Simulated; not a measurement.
Write the native input for the program that does the following.

- Task: phonons
- Functional: PBEsol
- Potentials or basis: built-in PAW
- Cutoff: 420 eV (not typed: the program's choice for these potentials)
- k mesh: 6 × 6 × 6
- Occupations: fixed
- Spin: no spin polarisation
- q mesh: 2 × 2 × 2
- Path: [["G", "X", "W", "K", "G", "L", "U", "W", "L", "K"], ["U", "X"]]
- Points for each segment of the path: 8

Crystal: AlAs.

```
As Al
1.0
     0.00000    2.83040    2.83040
     2.83040    0.00000    2.83040
     2.83040    2.83040    0.00000
As Al
1 1
Direct
  0.75000 0.75000 0.75000
  0.00000 0.00000 0.00000
```

One way to write it, as run:

input.yaml

```yaml
crystal:
  lattice:
    - [0.0, 2.8304, 2.8304]
    - [2.8304, 0.0, 2.8304]
    - [2.8304, 2.8304, 0.0]
  atoms:
    - { symbol: As, position: [0.75, 0.75, 0.75] }
    - { symbol: Al, position: [0.0, 0.0, 0.0] }
hamiltonian:
  xc: pbesol
  pseudopotentials: { kind: paw }
kpoints:
  mp_grid: { grid: [6, 6, 6] }
scf:
  occupations: { method: fixed }
phonons:
  method: dfpt
  dielectric: true
  rigid_motions: translations
  qmesh: [2, 2, 2]
  temperatures: { t_max: 1000, t_step: 100 }
  qpath:
    path:
      - [[0.0, 0.0, 0.0], [0.5, 0.0, 0.5], [0.5, 0.25, 0.75], [0.375, 0.375, 0.75], [0.0, 0.0, 0.0], [0.5, 0.5, 0.5], [0.625, 0.25, 0.625], [0.5, 0.25, 0.75], [0.5, 0.5, 0.5], [0.375, 0.375, 0.75]]
      - [[0.625, 0.25, 0.625], [0.5, 0.0, 0.5]]
    npoints: 8
```

Potentials or basis: built-in PAW.

Launch:

```sh
$ dft run input.yaml --threads 2 --pin off --max-ram 5632MiB --backend cpu --events-out ev --progress --plain --runs-dir out
```

Results of the run:

```json
{"Band gap on the k mesh": "1.33 eV, indirect (least direct gap 1.96 eV)", "Electronic dielectric tensor (diagonal)": "9.47", "Born charges (mean of the diagonal)": "As -2.15; Al +2.15 e", "Highest phonon frequency, LO-TO splitting left out": "386 cm⁻¹", "Static dielectric tensor (diagonal)": "11.47"}
```

Caveat: the q mesh is small, so phonon branches between its points and thermal values are rough.

Wall time 91 s on 2 threads of Intel(R) Xeon(R) Processor @ 2.50GHz (Skylake/Cascade Lake), on a shared host, peak memory 0.51 GiB.
